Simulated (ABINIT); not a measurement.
# CrN (F-43m) in ABINIT: single point with PBEsol

Aim: the single point of CrN with PBEsol.

All numbers are computed with ABINIT 10.8.3 (patched build); they aren't measurements. Logs are shortened: lines on timing, memory, paths and dates and some standing lists are left out, and cuts for length are marked. The log counts tension as positive stress, the text compression.

**1. The structure**

The structure is cubic, space group F-43m (No. 216). Conventional cell: a = 4.400 Å, b = 4.400 Å, c = 4.400 Å, α = 90.00°, β = 90.00°, γ = 90.00°. Cr (site symmetry -43m) has 4 N at 1.91 Å as nearest neighbours. Around N (site symmetry -43m) lie 4 Cr at 1.91 Å.

The cell comes from a database or a generator and needn't be the stable form of this composition.

**2. Single point, PBEsol, collinear spin, ferromagnetic start**

File run.abi:

```
# Pseudopotentials
pp_dirpath "./"
pseudos "Cr.upf, N.upf"

# Structure
acell 3*1.0 Angstrom
rprim
     0.0000000000     2.1998582200     2.1998582200
     2.1998582200     0.0000000000     2.1998582200
     2.1998582200     2.1998582200     0.0000000000
ntypat 2
znucl 24 7
natom 2
typat 1 2
xred
     0.7500000000     0.7500000000     0.7500000000
     0.0000000000     0.0000000000     0.0000000000

# Plane-wave basis
ecut 1170.089609 eV

# k points
kptopt 1
ngkpt 8 8 8
nshiftk 1
shiftk 0.0 0.0 0.0

# Exchange and correlation
ixc -116133

# Bands and occupations
nband 15
occopt 3
tsmear 0.00183747

# Spin
nsppol 2
spinat
     0.0000000000     0.0000000000     3.0000000000
     0.0000000000     0.0000000000     0.0000000000

# SCF cycle
nstep 100
tolvrs 1.0e-10

# Output
iomode 3
prtwf 0
prtden 0
prteig 0
prtebands 0
enunit 2
```

Potentials or basis: PseudoDojo NC SR PBEsol v0.4.1 standard.

Started as:

```
> abinit run.abi > log 2>&1
```

run.abo:

```text
.Version 10.8.3 of ABINIT
 Symmetries : space group F-4 3 m (#216); Bravais cF (face-center cubic)
================================================================================
 Values of the parameters that define the memory need of the present run
     intxc =       0    ionmov =       0      iscf =       7    lmnmax =       6
     lnmax =       6     mgfft =      36  mpssoang =       3    mqgrid =    3001
     natom =       2  nloc_mem =       1    nspden =       2   nspinor =       1
    nsppol =       2      nsym =      24    n1xccc =    2501    ntypat =       2
    occopt =       3   xclevel =       2
       mpw =        1964          nfft =       46656          nkpt =          29
================================================================================
================================================================================

--------------------------------------------------------------------------------
------------- Echo of variables that govern the present computation ------------
--------------------------------------------------------------------------------
 -outvars: echo values of preprocessed input variables --------
            acell      1.8897261259E+00  1.8897261259E+00  1.8897261259E+00 Bohr
              amu      5.19961000E+01  1.40067400E+01
             ecut      4.30000000E+01 Hartree
           enunit           2
              ixc     -116133
         kptrlatt        8    0    0      0    8    0      0    0    8
          kptrlen      4.70325519E+01
            natom           2
            nband          15
            ngfft          36      36      36
             nkpt          29
           nspden           2
           nsppol           2
            nstep         100
             nsym          24
           ntypat           2
           occopt           3
           prtden           0
        prtebands           0
           prteig           0
            prtwf           0
            rprim      0.0000000000E+00  2.1998582200E+00  2.1998582200E+00
                       2.1998582200E+00  0.0000000000E+00  2.1998582200E+00
                       2.1998582200E+00  2.1998582200E+00  0.0000000000E+00
          spgroup         216
           spinat      0.0000000000E+00  0.0000000000E+00  3.0000000000E+00
                       0.0000000000E+00  0.0000000000E+00  0.0000000000E+00
           tolvrs      1.00000000E-10
           tsmear      1.83747000E-03 Hartree
            typat      1  2
           xangst      3.2997873300E+00  3.2997873300E+00  3.2997873300E+00
                       0.0000000000E+00  0.0000000000E+00  0.0000000000E+00
            xcart      6.2356943274E+00  6.2356943274E+00  6.2356943274E+00
                       0.0000000000E+00  0.0000000000E+00  0.0000000000E+00
             xred      7.5000000000E-01  7.5000000000E-01  7.5000000000E-01
                       0.0000000000E+00  0.0000000000E+00  0.0000000000E+00
            znucl       24.00000    7.00000

================================================================================

 chkinp: Checking input parameters for consistency.

================================================================================
== DATASET  1 ==================================================================

--- !DatasetInfo
iteration_state: {dtset: 1, }
dimensions: {natom: 2, nkpt: 29, mband: 15, nsppol: 2, nspinor: 1, nspden: 2, mpw: 1964, }
cutoff_energies: {ecut:  43.0, pawecutdg:  -1.0, }
electrons: {nelect:   1.90000000E+01, charge:   0.00000000E+00, occopt:   3.00000000E+00, tsmear:   1.83747000E-03, }
meta: {optdriver: 0, ionmov: 0, optcell: 0, iscf: 7, paral_kgb: 0, }
...

 Real(R)+Recip(G) space primitive vectors, cartesian coordinates (Bohr,Bohr^-1):
 R(1)=  0.0000000  4.1571296  4.1571296  G(1)= -0.1202753  0.1202753  0.1202753
 R(2)=  4.1571296  0.0000000  4.1571296  G(2)=  0.1202753 -0.1202753  0.1202753
 R(3)=  4.1571296  4.1571296  0.0000000  G(3)=  0.1202753  0.1202753 -0.1202753
 Unit cell volume ucvol=  1.4368475E+02 bohr^3
 Angles (23,13,12)=  6.00000000E+01  6.00000000E+01  6.00000000E+01 degrees

 getcut: wavevector=  0.0000  0.0000  0.0000  ngfft=  36  36  36
         ecut(hartree)=     43.000   => boxcut(ratio)=   2.07441

--- Pseudopotential description ------------------------------------------------
- pspini: atom type   1  psp file is ./Cr.upf
12 -116133 2 -1 1638                          pspcod,pspxc,lmax,lloc,mmax
     nproj     2     2     2

- pspini: atom type   2  psp file is ./N.upf
12 -116133 1 -1 1058                          pspcod,pspxc,lmax,lloc,mmax
     nproj     2     2     0

   4.27841723E+02                                ecore*ucvol(ha*bohr**3)
--------------------------------------------------------------------------------

================================================================================

--- !BeginCycle
iteration_state: {dtset: 1, }
solver: {iscf: 7, nstep: 100, nline: 4, wfoptalg: 0, }
tolerances: {tolvrs: 1.00E-10, }
...

     iter   Etot(hartree)      deltaE(h)  residm     vres2   difmagsph maxmagsph
 ETOT  1  -98.594744917235    -9.859E+01 2.997E-01 5.720E+03 1.461E+00 1.461E+00
 ETOT  2  -93.140157574463     5.455E+00 1.696E-01 5.105E+04 6.501E-01 8.106E-01
 ETOT  3  -99.239103234477    -6.099E+00 5.764E-02 3.625E+02 7.161E-01 1.527E+00
 ETOT  4  -99.267651027021    -2.855E-02 4.322E-03 1.148E+02 5.993E-02 1.587E+00
 ETOT  5  -99.280461563380    -1.281E-02 4.225E-04 4.142E+00 1.290E-01 1.716E+00
 ETOT  6  -99.280929814982    -4.683E-04 4.574E-05 4.819E-01 3.438E-02 1.750E+00
 ETOT  7  -99.281104084081    -1.743E-04 3.399E-06 1.919E-01 6.638E-02 1.816E+00
 ETOT  8  -99.281165408200    -6.132E-05 1.760E-06 7.737E-02 5.037E-02 1.867E+00
 ETOT  9  -99.281175042511    -9.634E-06 2.407E-07 1.232E-03 3.600E-03 1.870E+00
 ETOT 10  -99.281175467664    -4.252E-07 4.806E-08 1.508E-04 1.993E-03 1.872E+00
 ETOT 11  -99.281175502681    -3.502E-08 7.675E-09 9.630E-06 9.803E-04 1.873E+00
 ETOT 12  -99.281175504633    -1.952E-09 1.223E-09 7.207E-07 2.125E-04 1.873E+00
 ETOT 13  -99.281175504738    -1.053E-10 2.485E-10 2.385E-08 3.500E-05 1.873E+00
 ETOT 14  -99.281175504738     3.268E-13 5.797E-11 2.064E-09 9.831E-06 1.873E+00
 ETOT 15  -99.281175504738    -8.527E-14 1.458E-11 1.823E-10 6.806E-06 1.873E+00
 ETOT 16  -99.281175504740    -2.160E-12 4.074E-12 1.186E-12 1.479E-06 1.873E+00

 At SCF step   16       vres2   =  1.19E-12 < tolvrs=  1.00E-10 =>converged.

 Cartesian components of stress tensor (hartree/bohr^3)
  sigma(1 1)=  2.78437093E-04  sigma(3 2)=  0.00000000E+00
  sigma(2 2)=  2.78437093E-04  sigma(3 1)=  0.00000000E+00
  sigma(3 3)=  2.78437093E-04  sigma(2 1)=  0.00000000E+00

--- !ResultsGS
iteration_state: {dtset: 1, }
comment   : Summary of ground state results
lattice_vectors:
- [  0.0000000,   4.1571296,   4.1571296, ]
- [  4.1571296,   0.0000000,   4.1571296, ]
- [  4.1571296,   4.1571296,   0.0000000, ]
lattice_lengths: [   5.87907,    5.87907,    5.87907, ]
lattice_angles: [ 60.000,  60.000,  60.000, ] # degrees, (23, 13, 12)
lattice_volume:   1.4368475E+02
convergence: {deltae: -2.160E-12, res2:  1.186E-12, residm:  4.074E-12, diffor: null, }
etotal    :  -9.92811755E+01
entropy   :   0.00000000E+00
fermie    :   3.48443989E-01
cartesian_stress_tensor: # hartree/bohr^3
- [  2.78437093E-04,   0.00000000E+00,   0.00000000E+00, ]
- [  0.00000000E+00,   2.78437093E-04,   0.00000000E+00, ]
- [  0.00000000E+00,   0.00000000E+00,   2.78437093E-04, ]
pressure_GPa:  -8.1919E+00
xred      :
- [  7.5000E-01,   7.5000E-01,   7.5000E-01, Cr]
- [  0.0000E+00,   0.0000E+00,   0.0000E+00,  N]
cartesian_forces: # hartree/bohr
- [  1.61929355E-29,   1.61929355E-29,  -4.85788064E-29, ]
- [ -1.61929355E-29,  -1.61929355E-29,   4.85788064E-29, ]
force_length_stats: {min:   5.37058912E-29, max:   5.37058912E-29, mean:   5.37058912E-29, }
...

 Integrated electronic and magnetization densities in atomic spheres:
 ------------------------------------------------------------------------------------------------------------
 Radius=ratsph(iatom), smearing ratsm=  0.0000. Diff(up-dn)=approximate z local magnetic moment.
    Atom    Radius    up_density   dn_density  Total(up+dn)  Diff(up-dn)
    1 Cr   2.00000     6.870696     4.997611     11.868308     1.873085
    2  N   2.00000     2.607257     2.678924      5.286182    -0.071667
 ------------------------------------------------------------------------------------------------------------
  Sum:                 9.477954     7.676536     17.154489     1.801418
 Total magnetization (from the atomic spheres):                1.801418
 Total magnetization (exact up - dn):                          1.967980

================================================================================

 ----iterations are completed or convergence reached----

 Mean square residual over all n,k,spin=   13.238E-15; max=  40.744E-13
 reduced coordinates (array xred) for    2 atoms
       0.750000000000      0.750000000000      0.750000000000
       0.000000000000      0.000000000000      0.000000000000
 rms dE/dt=  1.9040E-28; max dE/dt=  2.6926E-28; dE/dt below (all hartree)
    1       0.000000000000      0.000000000000      0.000000000000
    2      -0.000000000000     -0.000000000000      0.000000000000

 cartesian coordinates (angstrom) at end:
    1      3.29978733000000     3.29978733000000     3.29978733000000
    2      0.00000000000000     0.00000000000000     0.00000000000000

 cartesian forces (hartree/bohr) at end:
    1      0.00000000000000     0.00000000000000    -0.00000000000000
    2     -0.00000000000000    -0.00000000000000     0.00000000000000
 frms,max,avg= 3.1007111E-29 4.8578806E-29   0.000E+00  0.000E+00  0.000E+00 h/b

 cartesian forces (eV/Angstrom) at end:
    1      0.00000000000000     0.00000000000000    -0.00000000000000
    2     -0.00000000000000    -0.00000000000000     0.00000000000000
 frms,max,avg= 1.5944497E-27 2.4980227E-27   0.000E+00  0.000E+00  0.000E+00 e/A
 length scales=  1.889726125908  1.889726125908  1.889726125908 bohr
              =  1.000000000000  1.000000000000  1.000000000000 angstroms
 Fermi (or HOMO) energy (hartree) =   0.34844   Average Vxc (hartree)=  -0.45898
 Magnetization (Bohr magneton)=  1.96797958E+00
 Total spin up =  1.04839898E+01   Total spin down =  8.51601021E+00
 Eigenvalues (hartree) for nkpt=  29  k points, SPIN UP:
 kpt#   1, nband= 15, wtk=  0.00195, kpt=  0.0000  0.0000  0.0000 (reduced coord)
  -2.32946   -1.28034   -1.28034   -1.28034   -0.25809    0.13767    0.13767    0.13767
   0.29493    0.29493    0.43951    0.49784    0.49784    0.49784    0.89708
      occupation numbers for kpt#   1
   1.00000    1.00000    1.00000    1.00000    1.00000    1.00000    1.00000    1.00000
   1.00000    1.00000    0.00000    0.00000    0.00000    0.00000    0.00000
 prteigrs : prtvol=0 or 1, do not print more k-points.

 Eigenvalues (hartree) for nkpt=  29  k points, SPIN DOWN:
 kpt#   1, nband= 15, wtk=  0.00195, kpt=  0.0000  0.0000  0.0000 (reduced coord)
  -2.25057   -1.20067   -1.20067   -1.20067   -0.25765    0.15693    0.15693    0.15693
   0.38839    0.38839    0.44777    0.53301    0.53301    0.53301    0.92340
      occupation numbers for kpt#   1
   1.00000    1.00000    1.00000    1.00000    1.00000    1.00000    1.00000    1.00000
   0.00000    0.00000    0.00000    0.00000    0.00000    0.00000    0.00000
 prteigrs : prtvol=0 or 1, do not print more k-points.

 Fermi (or HOMO) energy (eV) =   9.48164   Average Vxc (eV)= -12.48946
 Eigenvalues (   eV  ) for nkpt=  29  k points, SPIN UP:
 kpt#   1, nband= 15, wtk=  0.00195, kpt=  0.0000  0.0000  0.0000 (reduced coord)
 -63.38776  -34.83975  -34.83975  -34.83975   -7.02296    3.74630    3.74630    3.74630
   8.02549    8.02549   11.95959   13.54680   13.54680   13.54680   24.41069
 prteigrs : prtvol=0 or 1, do not print more k-points.

 Eigenvalues (   eV  ) for nkpt=  29  k points, SPIN DOWN:
 kpt#   1, nband= 15, wtk=  0.00195, kpt=  0.0000  0.0000  0.0000 (reduced coord)
 -61.24126  -32.67187  -32.67187  -32.67187   -7.01093    4.27035    4.27035    4.27035
  10.56868   10.56868   12.18439   14.50386   14.50386   14.50386   25.12697
 prteigrs : prtvol=0 or 1, do not print more k-points.

--- !EnergyTerms
iteration_state     : {dtset: 1, }
comment             : Components of total free energy in Hartree
kinetic             :  4.55006280531990E+01
hartree             :  2.46096562613730E+01
xc                  : -1.60877275320407E+01
Ewald energy        : -6.76864613073325E+01
psp_core            :  2.97764186556919E+00
local_psp           : -8.10898605830543E+01
non_local_psp       : -7.50470028910720E+00
internal            : -9.92808235313936E+01
'-kT*entropy'       : -3.51973346631797E-04
total_energy        : -9.92811755047402E+01
total_energy_eV     : -2.70157841361451E+03
band_energy         : -1.06183090534168E+01
...

 Cartesian components of stress tensor (hartree/bohr^3)
  sigma(1 1)=  2.78437093E-04  sigma(3 2)=  0.00000000E+00
  sigma(2 2)=  2.78437093E-04  sigma(3 1)=  0.00000000E+00
  sigma(3 3)=  2.78437093E-04  sigma(2 1)=  0.00000000E+00

-Cartesian components of stress tensor (GPa)         [Pressure= -8.1919E+00 GPa]
- sigma(1 1)=  8.19190210E+00  sigma(3 2)=  0.00000000E+00
- sigma(2 2)=  8.19190210E+00  sigma(3 1)=  0.00000000E+00
- sigma(3 3)=  8.19190210E+00  sigma(2 1)=  0.00000000E+00

== END DATASET(S) ==============================================================
================================================================================

 -outvars: echo values of variables after computation  --------
            acell      1.8897261259E+00  1.8897261259E+00  1.8897261259E+00 Bohr
           etotal     -9.9281175505E+01
            fcart      1.6192935472E-29  1.6192935472E-29 -4.8578806416E-29
                      -1.6192935472E-29 -1.6192935472E-29  4.8578806416E-29
            rprim      0.0000000000E+00  2.1998582200E+00  2.1998582200E+00
                       2.1998582200E+00  0.0000000000E+00  2.1998582200E+00
                       2.1998582200E+00  2.1998582200E+00  0.0000000000E+00
           strten      2.7843709299E-04  2.7843709299E-04  2.7843709299E-04
                       0.0000000000E+00  0.0000000000E+00  0.0000000000E+00
           xangst      3.2997873300E+00  3.2997873300E+00  3.2997873300E+00
                       0.0000000000E+00  0.0000000000E+00  0.0000000000E+00
             xred      7.5000000000E-01  7.5000000000E-01  7.5000000000E-01
                       0.0000000000E+00  0.0000000000E+00  0.0000000000E+00
 Calculation completed.
```

Run time: 1.8 min. Hardware: 1 thread of Intel Xeon Platinum 8259CL at 2.50GHz (Skylake/Cascade Lake), shared host; peak memory 0.1 GiB.

What came out:

```yaml
Free_energy: -2701.5784 eV
Pressure: -8.2 GPa
Band_gap_on_the_k_mesh: none (metal or under the smearing width)
Net_moment: 1.97 μB per cell
Site_moments: Cr +1.87; N -0.07 μB
Valence_electrons_inside_the_program's_atomic_spheres: Cr 11.87; N 5.29
```

Levels at points of the mesh, in eV from the Fermi level:
Spin up:
```tsv
k point	band 6	band 7	band 8	band 9	band 10	band 11	band 12	band 13	band 14	band 15
(0.00, 0.00, 0.00)	-5.74	-5.74	-5.74	-1.46	-1.46	2.48	4.07	4.07	4.07	14.93
(0.50, 0.00, 0.00)	-6.56	-5.25	-5.25	-1.04	-1.04	-0.29	2.47	2.47	7.34	9.28
(0.50, 0.50, 0.00)	-7.28	-4.04	-4.04	-2.25	-0.81	0.21	0.58	0.58	7.54	11.22
```
Spin down:
| k point | band 5 | band 6 | band 7 | band 8 | band 9 | band 10 | band 11 | band 12 |
| --- | --- | --- | --- | --- | --- | --- | --- | --- |
| (0.00, 0.00, 0.00) | -16.49 | -5.21 | -5.21 | -5.21 | 1.09 | 1.09 | 2.70 | 5.02 |
| (0.50, 0.00, 0.00) | -15.18 | -6.36 | -4.68 | -4.68 | 1.05 | 1.36 | 1.36 | 3.53 |
| (0.50, 0.50, 0.00) | -14.78 | -6.77 | -3.81 | -3.81 | -1.20 | 1.89 | 2.00 | 2.00 |

Caveat: a cell with one magnetic atom can't hold antiferromagnetic order, which such compounds often take. With open d or f shells a metallic result of PBEsol can be an artefact of self-interaction; +U or a hybrid may open a gap.
